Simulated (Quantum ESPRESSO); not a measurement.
# NaMgF3 (Pm-3m) in Quantum ESPRESSO: equation of state, part 2 of 2

Quantum ESPRESSO 7.5.

### 4 Single point, PBE, 12.09 Å³/atom

File pw.in:

```
&CONTROL
  calculation = 'scf'
  prefix = 'pwscf'
  outdir = './tmp'
  pseudo_dir = './pseudo'
  tprnfor = .true.
  tstress = .true.
  disk_io = 'nowf'
/
&SYSTEM
  ibrav = 0
  nat = 5
  ntyp = 3
  ecutwfc = 55
  ecutrho = 440
  nbnd = 24
  occupations = 'smearing'
  smearing = 'fd'
  degauss = 0.00367493
/
&ELECTRONS
  conv_thr = 1d-09
  electron_maxstep = 120
  mixing_beta = 0.5
/
ATOMIC_SPECIES
Mg    24.3050 Mg.pbe-n-kjpaw_psl.0.3.0.UPF
Na    22.9898 na_pbe_v1.5.uspp.F.UPF
F     18.9984 f_pbe_v1.4.uspp.F.UPF
CELL_PARAMETERS angstrom
   3.9243225031    0.0000000000    0.0000000000
   0.0000000000    3.9243225031    0.0000000000
   0.0000000000    0.0000000000    3.9243225031
ATOMIC_POSITIONS crystal
Mg     0.5000000000    0.5000000000    0.5000000000
Na     0.0000000000    0.0000000000    0.0000000000
F      0.0000000000    0.5000000000    0.5000000000
F      0.5000000000    0.0000000000    0.5000000000
F      0.5000000000    0.5000000000    0.0000000000
K_POINTS automatic
7 7 7 0 0 0
```

Potentials or basis: SSSP 1.3 efficiency PBE.

Run with:

```
OMP_NUM_THREADS=1 pw.x -in pw.in > pw.out
```

pw.out:

```text
This program is part of the open-source Quantum ESPRESSO suite
     for quantum simulation of materials; please cite
         "P. Giannozzi et al., J. Phys.:Condens. Matter 21 395502 (2009);
         "P. Giannozzi et al., J. Phys.:Condens. Matter 29 465901 (2017);
         "P. Giannozzi et al., J. Chem. Phys. 152 154105 (2020);
     in publications or presentations arising from this work. More details at

     file Mg.pbe-n-kjpaw_psl.0.3.0.UPF: wavefunction(s)  3S renormalized
     Message from routine setup:
     using ibrav=0 with symmetry is DISCOURAGED, use correct ibrav instead

     G-vector sticks info
     --------------------
     sticks:   dense  smooth     PW     G-vecs:    dense   smooth      PW
     Sum        1925     973    293                63461    22575    3695

     Using Slab Decomposition

     bravais-lattice index     =            0
     lattice parameter (alat)  =       7.4159  a.u.
     unit-cell volume          =     407.8408 (a.u.)^3
     number of atoms/cell      =            5
     number of atomic types    =            3
     number of electrons       =        32.00
     number of Kohn-Sham states=           24
     kinetic-energy cutoff     =      55.0000  Ry
     charge density cutoff     =     440.0000  Ry
     scf convergence threshold =      1.0E-09
     mixing beta               =       0.5000
     number of iterations used =            8  plain     mixing
     Exchange-correlation=  SLA  PW   PBX  PBC
                           (   1   4   3   4   0   0   0)

[... 95 lines left out ...]
     Starting wfcs are   21 randomized atomic wfcs +    3 random wfcs

     Self-consistent Calculation

     iteration #  1     ecut=    55.00 Ry     beta= 0.50
     Davidson diagonalization with overlap
     ethr =  1.00E-02,  avg # of iterations =  4.8

     total energy              =    -275.36255859 Ry
     estimated scf accuracy    <       0.52349501 Ry
[... 50 lines left out ...]
     iteration #  9     ecut=    55.00 Ry     beta= 0.50
     Davidson diagonalization with overlap
     ethr =  3.93E-12,  avg # of iterations =  3.1

     End of self-consistent calculation

          k = 0.0000 0.0000 0.0000 (  2801 PWs)   bands (ev):

   -47.5260 -19.5221 -19.4319 -19.4319 -19.4319 -18.7211 -18.7211  -1.8632
    -1.8632  -1.8632   0.1601   0.1601   0.1601   0.3691   0.3691   0.3691
     6.8329  14.2806  14.4246  14.4246  16.3743  16.3743  16.3743  17.1723
[... 111 lines left out ...]
   -47.5252 -19.4518 -19.4433 -19.4433 -18.9395 -18.9078 -18.9078  -3.1191
    -1.4280  -1.3887  -1.3887  -0.3874  -0.3874   0.7518   0.7518   0.7799
    11.1911  12.9853  13.5507  13.5507  14.5450  14.5450  14.9409  16.8830

     the Fermi energy is     2.0702 ev

!    total energy              =    -275.51415430 Ry
     estimated scf accuracy    <          3.6E-11 Ry
     smearing contrib. (-TS)   =      -0.00000000 Ry
     internal energy E=F+TS    =    -275.51415430 Ry

     The total energy is F=E-TS. E is the sum of the following terms:
     one-electron contribution =    -138.71741379 Ry
     hartree contribution      =      85.51154604 Ry
     xc contribution           =     -44.49289631 Ry
     ewald contribution        =    -146.52790105 Ry
     one-center paw contrib.   =     -31.28748918 Ry

     convergence has been achieved in   9 iterations

     Forces acting on atoms (cartesian axes, Ry/au):

     atom    1 type  1   force =     0.00000000    0.00000000    0.00000000
     atom    2 type  2   force =     0.00000000    0.00000000    0.00000000
     atom    3 type  3   force =     0.00000000    0.00000000    0.00000000
     atom    4 type  3   force =     0.00000000    0.00000000    0.00000000
     atom    5 type  3   force =     0.00000000    0.00000000    0.00000000

     Total force =     0.000000     Total SCF correction =     0.000000

     Computing stress (Cartesian axis) and pressure

          total   stress  (Ry/bohr**3)                   (kbar)     P=       16.23
   0.00011034   0.00000000   0.00000000           16.23        0.00        0.00
   0.00000000   0.00011034   0.00000000            0.00       16.23        0.00
   0.00000000   0.00000000   0.00011034            0.00        0.00       16.23

=------------------------------------------------------------------------------=
   JOB DONE.
=------------------------------------------------------------------------------=
```

It took 24 s on 1 thread of Arm Neoverse V1, shared host; peak memory 0.2 GiB.

Results:

```yaml
Free_energy: -3748.5610 eV
Pressure: 1.6 GPa
Band_gap_on_the_k_mesh: 6.05 eV, indirect (least direct gap 6.46 eV)
```

Caveat: an odd mesh through Γ misses points on the zone boundary, where band edges often lie.

### 5 Single point, PBE, 12.33 Å³/atom

Edit pw.in of step 4 so:

```diff
@@ -30,5 +30,5 @@
 CELL_PARAMETERS angstrom
-   3.9243225031    0.0000000000    0.0000000000
-   0.0000000000    3.9243225031    0.0000000000
-   0.0000000000    0.0000000000    3.9243225031
+   3.9508390000    0.0000000000    0.0000000000
+   0.0000000000    3.9508390000    0.0000000000
+   0.0000000000    0.0000000000    3.9508390000
 ATOMIC_POSITIONS crystal
```

Run with:

```
OMP_NUM_THREADS=1 pw.x -in pw.in > pw.out
```

Run time: 22 s. Hardware: 1 thread of Arm Neoverse V1, shared host; peak memory 0.2 GiB.

Results (log left out):

```
Free energy            : -3748.5678 eV
Pressure               : 0.1 GPa
Band gap on the k mesh : 5.96 eV, indirect (least direct gap 6.36 eV)
```

Caveat: an odd mesh through Γ misses points on the zone boundary, where band edges often lie.

### 6 Single point, PBE, 12.58 Å³/atom

Edit pw.in of step 5 so:

```diff
@@ -30,5 +30,5 @@
 CELL_PARAMETERS angstrom
-   3.9508390000    0.0000000000    0.0000000000
-   0.0000000000    3.9508390000    0.0000000000
-   0.0000000000    0.0000000000    3.9508390000
+   3.9770042592    0.0000000000    0.0000000000
+   0.0000000000    3.9770042592    0.0000000000
+   0.0000000000    0.0000000000    3.9770042592
 ATOMIC_POSITIONS crystal
```

Potentials or basis: SSSP 1.3 efficiency PBE.

Run with:

```
OMP_NUM_THREADS=1 pw.x -in pw.in > pw.out
```

Run time: 24 s. Hardware: 1 thread of Arm Neoverse V1, shared host; peak memory 0.2 GiB.

It converged, with:

```
Free energy            : -3748.5635 eV
Pressure               : -1.2 GPa
Band gap on the k mesh : 5.87 eV, indirect (least direct gap 6.27 eV)
```

Caveat: an odd mesh through Γ misses points on the zone boundary, where band edges often lie.

### 7 Single point, PBE, 12.83 Å³/atom

Edit pw.in of step 6 so:

```diff
@@ -30,5 +30,5 @@
 CELL_PARAMETERS angstrom
-   3.9770042592    0.0000000000    0.0000000000
-   0.0000000000    3.9770042592    0.0000000000
-   0.0000000000    0.0000000000    3.9770042592
+   4.0028296858    0.0000000000    0.0000000000
+   0.0000000000    4.0028296858    0.0000000000
+   0.0000000000    0.0000000000    4.0028296858
 ATOMIC_POSITIONS crystal
```

Run with:

```
OMP_NUM_THREADS=1 pw.x -in pw.in > pw.out
```

Run time: 24 s. Hardware: 1 thread of Arm Neoverse V1, shared host; peak memory 0.21 GiB.

It converged, with:

```
Free energy            : -3748.5493 eV
Pressure               : -2.5 GPa
Band gap on the k mesh : 5.78 eV, indirect (least direct gap 6.17 eV)
```

Caveat: an odd mesh through Γ misses points on the zone boundary, where band edges often lie.

### 8 Single point, PBE, 13.07 Å³/atom

Edit pw.in of step 7 so:

```diff
@@ -30,5 +30,5 @@
 CELL_PARAMETERS angstrom
-   4.0028296858    0.0000000000    0.0000000000
-   0.0000000000    4.0028296858    0.0000000000
-   0.0000000000    0.0000000000    4.0028296858
+   4.0283261037    0.0000000000    0.0000000000
+   0.0000000000    4.0283261037    0.0000000000
+   0.0000000000    0.0000000000    4.0283261037
 ATOMIC_POSITIONS crystal
```

Run with:

```
OMP_NUM_THREADS=1 pw.x -in pw.in > pw.out
```

Run time: 24 s. Hardware: 1 thread of Arm Neoverse V1, shared host; peak memory 0.21 GiB.

Results (log left out):

| Quantity | Value |
| --- | --- |
| Free energy | -3748.5262 eV |
| Pressure | -3.6 GPa |
| Band gap on the k mesh | 5.69 eV, indirect (least direct gap 6.08 eV) |

Caveat: an odd mesh through Γ misses points on the zone boundary, where band edges often lie.

### 9 Equation of state, PBE

Potentials or basis: SSSP 1.3 efficiency PBE.

This step only gathers the single runs of the series.

Results:

| Property | Result |
| --- | --- |
| Equilibrium volume | 12.36 Å³/atom |
| Bulk modulus | 71 GPa |
| Pressure derivative of the bulk modulus | 4.4 |

Energy against volume, from the lowest point:
```csv
volume (Å³/atom),energy (meV/atom)
11.594,11.67
11.840,5.14
12.087,1.35
12.334,0.00
12.581,0.86
12.827,3.69
13.074,8.31
```
